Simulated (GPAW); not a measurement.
Runs of GPAW 26.7.0 on NbAgO3. It takes space group Pm-3m (No. 221, cubic). The conventional cell has a = 4.024 Å, b = 4.024 Å, c = 4.024 Å, α = 90.00°, β = 90.00°, γ = 90.00°. Around Ag (site symmetry m-3m) lie 12 O at 2.85 Å. Nb (site symmetry m-3m) is surrounded by 6 O at 2.01 Å. Around O (site symmetry 4/mmm) lie 2 Nb at 2.01 Å. The cell comes from a database or a generator and needn't be the stable form of this composition.

```tsv
level	U	gap on the mesh (eV)	pressure (GPa)
PBEsol+U	Ag d U = 6 eV	1.54	-11.3
PBEsol+U	Ag d U = 4 eV	1.51	-11.3
PBEsol+U	Ag d U = 2 eV	1.46	-11.3
PBEsol+U	Ag d U = 8 eV	(b)	-11.3
PBEsol	-	1.38	-11.3
PBEsol+U	Ag d U = 3 eV	1.49	-11.3
PBEsol+U	Ag d U = 1 eV	(a)	-11.3
```

Alike in all rows: task band structure; potentials or basis PAW data sets generated in the run's folder for this functional, pw; no spin polarisation; cell as given; k mesh 7 × 7 × 7; cutoff (eV) 800; smearing fermi-dirac 0.05 eV.

**Question.** Fill in the values left out.

**Answer.** (a) 1.42; (b) 1.56.

Caveats: the mesh misses the band edges, which the band path finds closer together (some runs).

A k mesh can miss the band edges, and the runs leave out spin-orbit coupling on Ag, Nb.

Wall-clock times with 5 atoms in the input: PBEsol+U band structure (6 runs), 2.6 to 2.7 min each; PBEsol band structure, 2.7 min. They ran on one thread of Arm Neoverse V2. This isn't a like-for-like benchmark. The hosts were shared with other jobs, which can slow a run.
